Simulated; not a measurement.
Level of theory: DFT PBE, scalar-relativistic, plane waves, PAW, and for the lanthanide a 4f-in-core norm-conserving potential. All cells share a 690 eV cutoff and Γ-centred k meshes spaced at most about 0.3 Å⁻¹ (about 0.25 or finer for metals, 2π included). No spin polarisation.

Temperature and zero-point effects are left out.

Compare these two cells of SmAg, each relaxed at this level.

A.

```
CELL_PARAMETERS angstrom
3.70154 0.00000 0.00000
0.00000 3.70154 0.00000
0.00000 0.00000 3.70154
ATOMIC_POSITIONS crystal
Sm 0.50000 0.50000 0.50000
Ag 0.00000 0.00000 0.00000
```

B.

```
CELL_PARAMETERS angstrom
3.02211 1.74481 4.80518
-3.02211 1.74481 4.80518
0.00000 -3.48963 4.80518
ATOMIC_POSITIONS crystal
Sm 0.63144 0.63144 0.63144
Sm 0.36856 0.36856 0.36856
Sm 0.00000 0.00000 0.00000
Ag 0.00000 0.00000 0.50000
Ag 0.50000 0.00000 0.00000
Ag 0.00000 0.50000 0.00000
```

Question: Which is lower in energy, and by how much?

Answer: A is lower, by 176 meV/atom. A has the caesium chloride type, space group Pm-3m (No. 221), 25.4 Å³/atom and no gap on its mesh; B has space group R-3m (No. 166), 25.3 Å³/atom and no gap. Counting all near atoms (those within 1.25 times the shortest distance at each site; a plus sign parts nearer from farther groups; a slash parts the counts of unlike sites), A has Sm 8+6, Ag 8+6 and B has Sm 6+6/16, Ag 6+6. In A, Sm has 8 Ag at 3.21 Å and 6 Sm at 3.70 Å; around Ag lie 8 Sm at 3.21 Å and 6 Ag at 3.70 Å. In B, around Sm on a site of symmetry 3m lie 9 Ag at 3.39–3.57 Å and 7 Sm at 3.53–3.79 Å; Sm on a site of symmetry -3m is surrounded by 6 Ag at 2.97 Å and 6 Sm at 3.53 Å; Ag is surrounded by 2 Sm at 2.97 Å, 4 Ag at 3.02 Å and 6 Sm at 3.39–3.57 Å. Origin: A, reached from a cell as deposited in COD, among other starts; B, invented.

Cells relaxed within their symmetry can be saddle points.

The lanthanide is trivalent by construction, without f bands, f moments or other valences.
